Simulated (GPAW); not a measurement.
# CdO (P6_3mc) in GPAW: a series of runs

The runs below take CdO through equation of state, band structure, with C09-vdW, PW91, PBEsol.

All numbers are computed with GPAW 26.7.0; they aren't measurements. Logs are shortened: lines on timing, memory, paths and dates and some standing lists are left out, and cuts for length are marked. The log counts tension as positive stress, the text compression.

## (1) Starting point

It takes space group P6_3mc (No. 186, hexagonal). Conventional cell: a = 3.644 Å, b = 3.644 Å, c = 5.728 Å, α = 90.00°, β = 90.00°, γ = 120.00°. Cd (site symmetry 3m) has 4 O at 2.20 to 2.22 Å as nearest neighbours. Around O (site symmetry 3m) lie 4 Cd at 2.20 to 2.22 Å.

Measurements of this composition are mostly on another form, of space group No. 225.

## (2) Equation of state, C09-vdW

run.py reads:

```python
from ase.eos import EquationOfState
from ase.io import Trajectory, read
from ase.units import GPa
from gpaw import GPAW, PW

atoms = read('POSCAR')

traj = Trajectory('eos.traj', 'w')
volumes, energies = [], []
for x in [0.94, 0.96, 0.98, 1.0, 1.02, 1.04, 1.06]:
    a = atoms.copy()
    a.set_cell(atoms.cell * x**(1 / 3), scale_atoms=True)
    calc = GPAW(mode=PW(800),
                xc={'name': 'C09-vdW', 'backend': 'libvdwxc'},
                kpts={'size': (5, 5, 3), 'gamma': True},
                occupations={'name': 'fermi-dirac', 'width': 0.05},
                nbands=31,
                convergence={'density': 1e-05, 'energy': 1e-05},
                maxiter=150,
                txt=f'eos-{x:.2f}.txt')
    a.calc = calc
    energies.append(a.get_potential_energy(force_consistent=True))
    volumes.append(a.get_volume())
    calc.write(f'eos-{x:.2f}.gpw')
    traj.write(a)
    print(f'{x:.2f} {volumes[-1]:10.4f} A^3 {energies[-1]:14.6f} eV', flush=True)

v0, e0, B = EquationOfState(volumes, energies, eos='birchmurnaghan').fit()
print(f'V0 = {v0:.4f} A^3, E0 = {e0:.6f} eV, B0 = {B / GPa:.2f} GPa')
```

POSCAR reads:

```
CdO
1.0
    3.6438946123      0.0000000000      0.0000000000
   -1.8219473062      3.1557053030      0.0000000000
    0.0000000000      0.0000000000      5.7284941100
Cd O
2 2
Direct
    0.3333333333      0.6666666667      0.9986615200
    0.6666666667      0.3333333333      0.4986615200
    0.3333333333      0.6666666667      0.3862384800
    0.6666666667      0.3333333333      0.8862384800
```

Potentials or basis: GPAW PAW data sets (gpaw-data 1.2.1), pw.

Run with:

```
$ OMP_NUM_THREADS=1 python run.py
```

Log:

```text
__  _  _
 | _ |_)|_||  |
 |__||  | ||/\| - 26.7.0

Input parameters:
  mode=PW(ecut=800.0),
  convergence={'density': 1e-05, 'energy': 1e-05},
  kpts=MonkhorstPack(size=(5, 5, 3), gamma=True),
  maxiter=150,
  nbands=31,
  occupations=Occupations(name='fermi-dirac', width=0.05),
  xc=XC(name='C09-vdW', backend='libvdwxc')

Diagonalizing LCAO Hamiltonian
Converting LCAO to pw mode

        Cd
           O

        O  Cd

Atoms  # Å, Bohr magnetons
|   | symbol |         x |        y |        z |    initial magnetic moments |
|---|--------|-----------|----------|----------|-----------------------------|
| 0 |     Cd | -0.000000 | 2.075370 | 5.643509 | ( 0.0000,  0.0000,  0.0000) |
| 1 |     Cd |  1.797323 | 1.037685 | 2.817972 | ( 0.0000,  0.0000,  0.0000) |
| 2 |      O | -0.000000 | 2.075370 | 2.182662 | ( 0.0000,  0.0000,  0.0000) |
| 3 |      O |  1.797323 | 1.037685 | 5.008198 | ( 0.0000,  0.0000,  0.0000) |

Unit cell  # Å
| periodic |         x |        y |        z |  lengths |     angles |
|----------|-----------|----------|----------|----------|------------|
|      yes |  3.594647 | 0.000000 | 0.000000 | 3.594647 |  90.000000 |
|      yes | -1.797323 | 3.113055 | 0.000000 | 3.594647 |  90.000000 |
|      yes |  0.000000 | 0.000000 | 5.651073 | 5.651073 | 120.000000 |

Number of symmetries: 6
Symmetry operations  # r_c * U_cc + t_c -> r_c
|   | kind |            matrix            |
|---|------|------------------------------|
| 0 |  σ   |  1, 1, 0,  0,-1, 0,  0, 0, 1 |
| 1 |  E   |  1, 0, 0,  0, 1, 0,  0, 0, 1 |
| 2 |  C3  |  0, 1, 0, -1,-1, 0,  0, 0, 1 |
| 3 |  σ   |  0,-1, 0, -1, 0, 0,  0, 0, 1 |
| 4 |  σ   | -1, 0, 0,  1, 1, 0,  0, 0, 1 |
| 5 |  C3  | -1,-1, 0,  1, 0, 0,  0, 0, 1 |

BZ-sampling:
  Number of BZ points: 75
  Number of IBZ points: 12

  Monkhorst-Pack size: [5, 5, 3]
  Monkhorst-Pack shift: [0, 0, 0]

K-points  # in reciprocal-cell coordinates
|     |                                coordinates |     weight |
|-----|--------------------------------------------|------------|
|   0 | (  0.00000000,   0.00000000,   0.00000000) | 0.01333333 |
|   1 | (  0.00000000,   0.00000000,   0.33333333) | 0.02666667 |
|   2 | (  0.20000000,   0.00000000,  -0.33333333) | 0.08000000 |
|   3 | (  0.20000000,   0.00000000,   0.00000000) | 0.08000000 |
|   4 | (  0.20000000,   0.00000000,   0.33333333) | 0.08000000 |
|   5 | (  0.40000000,  -0.20000000,   0.00000000) | 0.08000000 |
|   6 | (  0.40000000,  -0.20000000,   0.33333333) | 0.16000000 |
|   7 | (  0.40000000,   0.00000000,  -0.33333333) | 0.08000000 |
|   8 | (  0.40000000,   0.00000000,   0.00000000) | 0.08000000 |
|   9 | (  0.40000000,   0.00000000,   0.33333333) | 0.08000000 |
| ... |                                            |            |
|  11 | (  0.40000000,   0.40000000,   0.33333333) | 0.16000000 |

Plane wave coefficients: 3254
Cutoff: 800.0 eV

Spin-components: 1 (collinear spins)
Bands:           31
Projectors:      22
Spin-degeneracy: 2
Datatype:        complex128

Parallelization:
  kpt:    1
  domain: 1
  band:   1

Density:
  Valence electrons: 36.0
  Components: 1
  Grid points: [24 24 40]
  Charge: 0.0  # |e|

Potential:
  Grid points: [24 24 40]

species:
  Cd:
    name:    Cadmium
    Z:       48.0
    valence: 12
    core:    36
    charge:  0.0  # [|e|]
    compensation charges:
      type: gauss
      rc: 0.38  # [Å]
      lmax: 2
    cutoffs:
      filter: 2.12  # [Å]
      core: 2.62  # [Å]
    projectors
    | kind |    occ | energy [eV] | rcut [Å] |
    |------|--------|-------------|----------|
    |   5s |  2.000 |      -5.655 |    1.191 |
    |   5p |  0.000 |      -1.186 |    1.228 |
    |   4d | 10.000 |     -11.739 |    1.164 |
    |    s |        |      21.556 |    1.191 |
    |    p |        |      26.026 |    1.228 |
    |    d |        |      15.473 |    1.164 |

    Using partial waves for Cd as LCAO basis

  O:
    name:    Oxygen
    Z:       8.0
    valence: 6
    core:    2
    charge:  0.0  # [|e|]
    compensation charges:
      type: gauss
      rc: 0.21  # [Å]
      lmax: 2
    cutoffs:
      filter: 1.17  # [Å]
      core: 0.83  # [Å]
    projectors
    | kind |    occ | energy [eV] | rcut [Å] |
    |------|--------|-------------|----------|
    |   2s |  2.000 |     -23.961 |    0.688 |
    |   2p |  4.000 |      -9.029 |    0.598 |
    |    s |        |       3.251 |    0.688 |
    |    p |        |      18.182 |    0.598 |
    |    d |        |       0.000 |    0.619 |

    Using partial waves for O as LCAO basis

Reference energy: -308427.941275  # eV

eigensolver:
  PPCG
  Converge bands: occupied
  niter=2

density mixing:
  MSR1-Mixer
  Pratt-step length: 0.05
  Maximum mixing coefficient: 0.75
  Old densities: 10
  SVD Regularization: 0.005
  Good broyden scale: 1.0
  Trust region scale: 1.0
  Backstep threshold: 4.0
  History deletion threshold: 6.0
  Fourier metric: weight=20.0, sigma=0.015

occupation numbers:
  Fermi-Dirac:
    width: 0.0500  # eV

poisson solver:
  ecut: 6400.0  # eV

xc functional:
  name: vdW-C09 with libvdwxc
  Mode: serial
  Semilocal: GGA_X_C09X+LDA_C_PW with 2 nearest neighbor stencil
  Corresponding non-local functional: vdW-DF
  Local blocksize: 48 x 48 x 80
  PAW datasets: PBE

convergence criteria:
[... 6 lines left out ...]
|iter     | |      energy | eigst |  dens |
|---------|-|-------------|-------|-------|
|iter:   1| |   88.453029 | -0.34 |       |
|iter:   2| |   89.600262 | -1.90 | -0.94 |
|iter:   3| |   92.102512 | -0.74 | -0.99 |
|iter:   4| |   92.136144 | -3.00 | -1.53 |
|iter:   5| |   92.147532 | -3.31 | -1.76 |
|iter:   6| |   92.147501 | -4.99 | -2.87 |
|iter:   7| |   92.147462c| -5.82 | -3.23 |
|iter:   8| |   92.147467c| -6.67 | -4.00 |
|iter:   9| |   92.147467c| -8.05c| -4.47 |
|iter:  10| |   92.147467c| -7.92c| -4.88 |
|iter:  11| |   92.147467c| -8.64c| -5.33c|

Converged in 11 steps
Energy contributions relative to reference atoms: (reference = -308427.941275)

Energy contributions:
  Kinetic:          56.849184
  Coulomb:         -51.217037
  Zero:              0.370706
  External:          0.000000
  Xc:               86.146084
  Entropy:          -0.002940
  Spinorbit:         0.000000
  ----------------------------
  Free energy:      92.145997
  Extrapolated:     92.147467

dipole moment: (-0.000008, -0.000014, 19.712564)  # |e|*Ang

Fermi level: 4.069
Eigenvalues  # (at kpt = [0.000, 0.000, 0.000])
| band index |      eig [eV] | occ [0-2] |
|------------|---------------|-----------|
|          0 |       -12.883 |     2.000 |
|        ... |               |           |
|         11 |        -1.740 |     2.000 |
|         12 |        -0.144 |     2.000 |
|         13 |         3.359 |     2.000 |
|         14 |         3.359 |     2.000 |
|         15 |         3.773 |     1.995 |
|         16 |         3.928 |     1.887 |
[... 8 lines left out ...]
|         25 |        17.171 |     0.000 |
|         26 |        18.395 |     0.000 |
|        ... |               |           |
|         30 |        21.236 |     0.000 |

No gap
No difference between direct/indirect transitions
# Writing to eos-0.96.gpw (mode='')
```

It took 3.2 min on 1 thread of Arm Neoverse V1, shared host; peak memory 0.37 GiB.

Results:

* Equilibrium volume: 16.24 Å³/atom
* Bulk modulus at fixed shape and positions: 105 GPa
* Pressure derivative of the bulk modulus: 4.7

Energy against volume, from the lowest point:
```csv
volume (Å³/atom),energy (meV/atom)
15.480,12.50
15.809,3.74
16.139,0.00
16.468,0.86
16.797,5.73
17.127,14.14
17.456,25.82
```

Caveat: the k mesh is coarse (spacing up to 0.40 Å⁻¹), so the values aren't converged; the cell was scaled at fixed shape and fractional positions, which overstates the stiffness of a crystal with free parameters, most of all of layers and chains; the PAW data sets were made with another functional, which shifts forces and pressure a little.

(Continued in part 2 of 2.)
